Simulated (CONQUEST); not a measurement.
## InS in CONQUEST: convergence with k mesh

Input of the first run (k mesh 1 × 1 × 1); the others differ in this setting and in those tied to it:

Conquest_input

```
IO.Title InS
IO.Coordinates coords.dat
IO.FractionalAtomicCoords T
IO.Iprint 2
IO.Iprint_init 1
General.NumberOfSpecies 2
General.PseudopotentialType hamann
AtomMove.TypeOfRun static
AtomMove.FullStress T
Grid.GridCutoff 120
DM.SolutionMethod diagon
Diag.MPMesh T
Diag.GammaCentred T
Diag.MPMeshX 1
Diag.MPMeshY 1
Diag.MPMeshZ 1
Diag.kT 0.00183747
minE.SCTolerance 1e-6
SC.MaxIters 100
IO.AtomChargeOutput T
%block ChemicalSpeciesLabel
1 114.820 In
2 32.070 S
%endblock
```

File coords.dat:

```
    7.4455209310     0.0000000000     0.0000000000
    0.0000000000     8.3960531717     0.0000000000
    0.0000000000     0.0000000000    20.1104654183
8
  0.4996950000   0.3709900000   0.6221060000 1 T T T
  0.4970760000   0.6241980000   0.3790690000 1 T T T
  0.0028630000   0.8738650000   0.8774420000 1 T T T
  0.9978070000   0.1272660000   0.1214530000 1 T T T
  0.4966810000   0.5082460000   0.8558690000 2 T T T
  0.5009340000   0.4984800000   0.1438360000 2 T T T
  0.9995460000   0.0043070000   0.6449810000 2 T T T
  0.9966530000   0.9952810000   0.3532740000 2 T T T
```

Potentials or basis: PseudoDojo NC PBE, DZP, grid cutoff 120 Ha.

Run with:

```bash
$ OMP_NUM_THREADS=1 Conquest
```

The cell isn't the ideal one: atoms moved at random.

Hardware: 1 thread of Intel(R) Xeon(R) Platinum 8488C (Sapphire Rapids) (shared host).

**Question.** The values tried are 1 × 1 × 1, 2 × 2 × 1, 3 × 3 × 1, 4 × 4 × 2, 5 × 5 × 2, 6 × 5 × 2, 7 × 6 × 3, 8 × 8 × 3, 10 × 9 × 4, loosest first. From which on does the largest force stay within 0.005 eV/Å of the tightest run that finished?

**Answer.** From 7 × 6 × 3 on.

```tsv
k mesh	energy less the tightest run, at zero smearing (meV/atom)	pressure (GPa)	largest force (eV/Å)	gap on the mesh (eV)	SCF cycles	CPU time (s)	peak memory (GiB)
1 × 1 × 1	604.38	10.91	2.443	2.117	10	80	1.5
2 × 2 × 1	45.69	3.95	0.617	1.515	9	81	1.5
3 × 3 × 1	-34.40	3.33	0.494	1.312	9	83	1.5
4 × 4 × 2	2.00	3.16	0.574	1.068	10	110	1.5
5 × 5 × 2	1.79	3.18	0.566	0.926	9	97	1.5
6 × 5 × 2	1.45	3.18	0.567	0.925	9	130	1.5
7 × 6 × 3	-0.01	3.18	0.537	0.758	9	150	1.5
8 × 8 × 3	0.01	3.18	0.538	0.649	9	210	1.5
10 × 9 × 4	0.00	3.18	0.539	0.812	9	270	1.5
```

Against the tightest run, the energy stays within 1 meV/atom from 7 × 6 × 3 on; the pressure stays within 0.1 GPa from 4 × 4 × 2 on. Not settled before the last step: the gap on the mesh (to 0.01 eV). Meshes of other sizes hit other points, so gaps and Fermi surfaces needn't settle smoothly. The tightest run that finished is the yardstick and may itself not be fully converged.

Caveat, for the tightest run too: spin-orbit coupling is left out, which moves the levels of the heavy elements; an odd mesh through Γ misses points on the zone boundary, where band edges often lie; the cell's inner coordinates are idealised or old, which leaves forces on the atoms; the basis of atomic orbitals isn't converged, which shifts pressures, moduli and gaps.
